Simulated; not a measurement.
A plane-wave DFT run (scalar-relativistic PAW potentials unless the input names others): input and command.

```yaml
crystal:
  lattice:
    - [5.5007066955, 0.0, 0.0]
    - [0.0, 5.5007066955, 0.0]
    - [0.2200282678, 0.0, 5.5007066955]
  atoms:
    - { symbol: Si, position: [0.2530161134, 0.2516703595, 0.253015525] }
    - { symbol: Si, position: [0.0, 0.5012390713, 0.5] }
    - { symbol: Si, position: [0.5, 0.5012387819, 0.0] }
    - { symbol: Si, position: [0.5, 0.0009628235, 0.5] }
    - { symbol: Si, position: [0.7469838866, 0.2516703595, 0.746984475] }
    - { symbol: Si, position: [0.7471530836, 0.7457991549, 0.252846137] }
    - { symbol: Si, position: [0.2528469164, 0.7457991549, 0.747153863] }
    - { symbol: Ge, position: [0.0, 0.0016202945, 0.0] }
basis:
  ecutwfc: 420
  ecutrho_ratio: 1
kpoints:
  mp_grid: { grid: [8, 8, 8] }
hamiltonian:
  xc: pbe
scf:
  occupations: { method: gaussian, width: 0.02 }
  max_iter: 60
output:
  forces: true
  eigenvalues: true
  stress: true
relax:
  adjacent_minimum: "off"
  f_tol: 0.008
  max_steps: 40
```

```bash
dft run input.yaml --threads 2 --pin off --max-ram 5120MiB --backend cpu --events-out ev --progress --plain --runs-dir out
```

Abridged log:
```
Warning: output.stress: scf.convergence.dr2_threshold = 6.4e-8 eV (the default of a walk held to its f_tol) is looser than the 8e-10 eV advised for a printed stress (1e-10 eV for each atom of the cell: 8). ...
Basis set: ecut = 420 eV, 3227 PW (Γ), exchange–correlation on 60×60×60 points (8 copies of the dense FFT grid, shifted against one another)
Bands: 29, of which v1, the nominal top of the filled ones, is band 21 counted from 1 (20 counted from 0)
Symmetry: 2 space group operations
k-points: 170 of 512 (time reversal used)
SCF iter   1: F=—  HF=-8748.108366 eV  |F-HF|=—  |Δ(HF+E_count)|=         —  Δρ=2.04e-3  dr2=3.63e-3  ethr=1.77e-3  ⟨swp⟩=7.7  Hψ=26065  notcnv=0  defer=1
SCF iter   2: F=—  HF=-8748.107754 eV  |F-HF|=—  |Δ(HF+E_count)|=   6.12e-4  Δρ=7.07e-4  dr2=7.58e-4  ethr=8.64e-6  ⟨swp⟩=2.0  Hψ=10730  notcnv=0  defer=466
SCF iter   3: F=—  HF=-8748.108210 eV  |F-HF|=—  |Δ(HF+E_count)|=   4.56e-4  Δρ=4.57e-4  dr2=2.75e-4  ethr=1.80e-6  ⟨swp⟩=2.9  Hψ=7984  notcnv=0  defer=466
SCF iter   4: F=—  HF=-8748.108296 eV  |F-HF|=—  |Δ(HF+E_count)|=   8.62e-5  Δρ=2.28e-4  dr2=6.68e-5  ethr=6.55e-7  ⟨swp⟩=1.0  Hψ=4446  notcnv=0  defer=466
SCF iter   5: F=—  HF=-8748.108311 eV  |F-HF|=—  |Δ(HF+E_count)|=   1.55e-5  Δρ=5.70e-5  dr2=4.14e-6  ethr=1.59e-7  ⟨swp⟩=2.0  Hψ=7166  notcnv=0  defer=466
SCF iter   6: F=-8748.108312 eV  HF=-8748.108312 eV  |F-HF|=1.39e-8  |Δ(HF+E_count)|=   1.09e-6  Δρ=8.19e-6  dr2=8.68e-8  ethr=3.81e-9  ⟨swp⟩=8.9  Hψ=22775  notcnv=0
SCF 1 converged in 6 iterations: F = -8748.108312 eV  dr2 = 8.68e-8
relax step   1: F+E_penalty+E_count = -8748.10831246 eV  Δ(F+E_penalty+E_count) = +0.000e0 eV  max|allowed force component| = 1.913e-1 eV/Å  Δτ_max = 0.0000 Å  (6 SCF iters, dr2 threshold 1.60e-6 eV, accepted)
Initial density: handed on by an earlier stage of this run
Initial wavefunctions: those handed on with the density
SCF iter   1: F=—  HF=-8748.112865 eV  |F-HF|=—  |Δ(HF+E_count)|=         —  Δρ=4.60e-4  dr2=1.83e-4  ethr=3.52e-7  ⟨swp⟩=2.5  Hψ=17830  notcnv=0  defer=490
SCF iter   2: F=—  HF=-8748.113311 eV  |F-HF|=—  |Δ(HF+E_count)|=   4.46e-4  Δρ=2.56e-4  dr2=6.12e-5  ethr=3.52e-7  ⟨swp⟩=1.0  Hψ=4440  notcnv=0  defer=490
SCF iter   3: F=-8748.113316 eV  HF=-8748.113315 eV  |F-HF|=4.01e-7  |Δ(HF+E_count)|=   4.98e-6  Δρ=1.90e-5  dr2=6.53e-7  ethr=5.45e-9  ⟨swp⟩=9.4  Hψ=25566  notcnv=0
SCF 2 converged in 3 iterations: F = -8748.113316 eV  dr2 = 6.53e-7
relax step   2: F+E_penalty+E_count = -8748.11331589 eV  Δ(F+E_penalty+E_count) = -5.003e-3 eV  max|allowed force component| = 3.629e-2 eV/Å  Δτ_max = 0.0083 Å  (3 SCF iters, dr2 threshold 2.29e-6 eV, accepted)
SCF iter   1: F=—  HF=-8748.113057 eV  |F-HF|=—  |Δ(HF+E_count)|=         —  Δρ=1.20e-4  dr2=1.58e-5  ethr=2.50e-7  ⟨swp⟩=2.9  Hψ=12876  notcnv=0  defer=496
SCF iter   2: F=—  HF=-8748.113490 eV  |F-HF|=—  |Δ(HF+E_count)|=   4.33e-4  Δρ=6.78e-5  dr2=5.05e-6  ethr=3.75e-8  ⟨swp⟩=2.0  Hψ=8870  notcnv=0  defer=496
SCF iter   3: F=—  HF=-8748.113491 eV  |F-HF|=—  |Δ(HF+E_count)|=   7.70e-7  Δρ=9.76e-6  dr2=1.63e-7  ethr=1.20e-8  ⟨swp⟩=2.0  Hψ=7451  notcnv=0  defer=496
SCF iter   4: F=-8748.113491 eV  HF=-8748.113491 eV  |F-HF|=5.20e-9  |Δ(HF+E_count)|=   3.25e-8  Δρ=3.71e-6  dr2=2.26e-8  ethr=1.96e-10  ⟨swp⟩=8.2  Hψ=20437  notcnv=0
SCF 3 converged in 4 iterations: F = -8748.113491 eV  dr2 = 2.26e-8
relax step   3: F+E_penalty+E_count = -8748.11349072 eV  Δ(F+E_penalty+E_count) = -1.748e-4 eV  max|allowed force component| = 1.480e-3 eV/Å  Δτ_max = 0.0016 Å  (4 SCF iters, accepted)
SCF converged after 4 iterations
Free energy (F): -8748.113491 eV
Harris-Foulkes:  -8748.113491 eV  (|F-HF|=5.20e-9)
Internal energy: -8748.113491 eV  (E = F + TS)
E sigma→0 (E₀):  -8748.113491 eV
Fermi energy:    6.575878 eV
--- Forces (eV/Å), atoms counted from 1 ---
  atom   1  Si     0.00082876    -0.00043004     0.00079061
  atom   2  Si     0.00000000    -0.00146426     0.00000000
  atom   3  Si     0.00000000    -0.00147163     0.00000000
  atom   4  Si     0.00000000     0.00124687     0.00000000
  atom   5  Si    -0.00082876    -0.00043004    -0.00079061
  atom   6  Si     0.00062757     0.00054077    -0.00066700
  atom   7  Si    -0.00062757     0.00054077     0.00066700
  atom   8  Ge     0.00000000     0.00148157     0.00000000
--- Stress (GPa, compression-positive) ---
        7.829457       0.000000      -2.767355
        0.000000       7.937686       0.000000
       -2.767355       0.000000       8.005366
  P = ⅓ Tr σ = 7.9242 GPa (79.242 kbar)
--- Relaxed structure (3 steps of the walk, 3 accepted, 0 SCFs on fresh bases) ---
  F+E_penalty+E_count = -8748.11349072 eV   max|allowed force component| = 1.480e-3 eV/Å
  atoms:
    - { symbol: Si, position: [0.25315090, 0.25039248, 0.25314914] }
    - { symbol: Si, position: [0.0, 0.50249100, 0.5] }
    - { symbol: Si, position: [0.5, 0.50248824, 0.0] }
    - { symbol: Si, position: [0.5, 0.00185717, 0.5] }
    - { symbol: Si, position: [0.74684909, 0.25039248, 0.74685085] }
    - { symbol: Si, position: [0.74729625, 0.74448811, 0.25270025] }
    - { symbol: Si, position: [0.25270374, 0.74448811, 0.74729974] }
    - { symbol: Ge, position: [0.0, 0.00340236, 0.0] }
```

Question: What is wrong with this input?

Answer: The fault is a density cutoff too low for products of the waves, which reach up to 4 times the waves' cutoff (basis.ecutrho_ratio: not typed → 1, the first being the value of the sound run). Setting it back cures it. The log, from which this was withheld above, says: «Warning: basis.ecutrho_ratio = 1 (ecutrho = 420 eV) is below the records' recommended 1680 eV» «settings of this run that can trade accuracy for cost: basis.ecutrho_ratio < 4. Do not mix this run's numbers with those of runs without the same settings; the input reference describes each key» The run converged all the same, with an energy at zero smearing 323 meV/atom below the reference's, pressure 7.92 GPa, largest force 0.001 eV/Å, gap on the mesh 0.18 eV, so convergence alone doesn't show that an input is right. A reference run from the same start on usual settings converged, and the end of its own relaxation has pressure 0.02 GPa, largest force 0.001 eV/Å, gap on the mesh 0.17 eV.

The run took 44 s on 2 threads of Intel(R) Xeon(R) 6975P-C (Granite Rapids), with other jobs on the host, peak memory 0.93 GiB.